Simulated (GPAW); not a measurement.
Crystal: CoO.

```
Co O
1.0
     0.00000    2.13150    2.13150
     2.13150    0.00000    2.13150
     2.13150    2.13150    0.00000
Co O
1 1
Cartesian
  0.0000 0.0000 0.0000
  2.1315 2.1315 2.1315
```

* Program: GPAW 26.7.0
* Task: relaxation of cell and atoms
* Functional: PBEsol
* Dispersion: D4
* Potentials or basis: PAW data sets generated in the run's folder for this functional
* Cutoff: 800 eV
* Basis: pw
* k mesh: 11 × 11 × 11
* Occupations: fermi-dirac, width 0.05 eV
* Spin: collinear spin, ferromagnetic start
* Starting moments: [2.0, 0.0] μB

At the start: pressure -11.8 GPa; volume 9.68 Å³/atom.

Q: Where does the relaxation end?

A: Over 12 steps the energy falls by 23.6 meV/atom and the volume is 9.03 Å³/atom (-6.8 %); space group Fm-3m (No. 225, to 0.05 Å); moment 2.78 μB per cell.

The path:
```csv
step,energy change (eV),largest force (eV/Å),pressure (GPa),volume (Å³)
1,0.0000,0.0000,-11.85,19.37
2,-0.0137,0.0000,-10.18,19.16
3,-0.0331,0.0000,-6.99,18.78
4,-0.0463,0.0000,-2.39,18.30
5,-0.0433,0.0000,3.03,17.79
6,-0.0435,0.0000,2.82,17.81
7,-0.0440,0.0000,2.53,17.83
8,-0.0447,0.0000,2.19,17.86
9,-0.0454,0.0000,1.79,17.90
10,-0.0462,0.0000,1.32,17.94
11,-0.0467,0.0000,0.79,18.00
12,-0.0472,0.0000,0.22,18.05
```

Final structure:
```
CELL_PARAMETERS angstrom
0.00007 2.08206 2.08206
2.08206 0.00007 2.08206
2.08206 2.08206 0.00007
ATOMIC_POSITIONS crystal
Co 0.00000 0.00000 0.00000
O 0.50000 0.50000 0.50000
```

Caveat: each step starts from the last one's moments, so a moment once lost doesn't come back; the real-space grid changes only in steps as the cell moves; a cell with one magnetic atom can't hold antiferromagnetic order, which such compounds often take; pairwise dispersion overbinds metals, which lowers pressure and volume.

The PBEsol+D4 cell relaxation behind this (2 atoms in its input) needed 16 min (wall time) on one thread of Arm Neoverse V1. The host was shared, so the time is rough.
